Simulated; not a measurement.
## YOs$_{2}$Si$_{2}$ under pressure: fit and missing row

YOs$_{2}$Si$_{2}$, I4/mmm, a = 4.127 Å, c = 9.638 Å. The structure is a COD entry; whether it is the stable form wasn't checked. The program: PBEsol, PAW, 420 eV, Γ-centred 12×12×12 mesh on 5 atoms, Gaussian smearing 0.10 eV; no spin polarisation. Cell and atoms are relaxed at each pressure, and no other structure is tried, so the rows at high pressure may lie past a change of phase.

```tsv
V (Å³/atom)	P (GPa)
?	90.00
13.710	49.97
14.746	24.98
15.489	11.99
16.072	3.99
16.326	0.98
16.415	-0.01
16.506	-1.00
```

Problem. Take V0 = 16.415 Å³/atom, count pressures from its P0 = -0.01 GPa, fit the third-order Birch–Murnaghan form to the other rows, and predict the missing volume.

Solution. With the Eulerian strain f = ½[(V0/V)^(2/3) − 1] and y = (P − P0)/[3f(1 + 2f)^(5/2)], the form is the line y = B0 + 1.5 B0 (B0′ − 4) f. Rows (f, y): 0.06377, 193.5; 0.03705, 188.0; 0.01973, 184.0; 0.00709, 181.6; 0.00182, 179.7; -0.00184, 181.0. Means f = 0.02127, y = 184.63; Σ(Δf)² = 0.003171, ΣΔfΔy = 0.6539; the slope is their ratio. y = 180.2 + 206.2 f GPa, so B0 = 180.2 GPa and B0′ = 4 + 2 × (206.2)/(3 × 180.2) = 4.76. P = 90.00 GPa is met at f = 0.09647 (y = 200.09), so V = V0 (1 + 2f)^(−3/2) = 12.598 Å³/atom. The run gave 12.566 Å³/atom, so the fit is 0.032 Å³/atom too high, 0.81 % of the span of the series, against an rms of 0.0010 Å³/atom on the fitted rows. The row lies outside the fitted range. A fourth-order term fitted to the same rows gives P = 92.21 GPa at this row's volume (the line 91.44, the run 90.00), no gain.

The mesh isn't the same in all rows (12×12×12, 14×14×14). Spin–orbit coupling is left out, which can shift energies with elements as heavy as these.

Cost: 8 of the runs behind this (inputs of 5 atoms) took 96 s to 2.3 min of wall time each (median 1.8 min), on one thread of Arm Neoverse V2. Of these: PBEsol cell relaxation, 97 s. Launch command: `dft run input.yaml --threads 1 --pin off --max-ram 2560MiB --backend cpu --events-out ev --progress --plain --runs-dir out`. The hosts were shared, so the times are rough. The program was a development build.
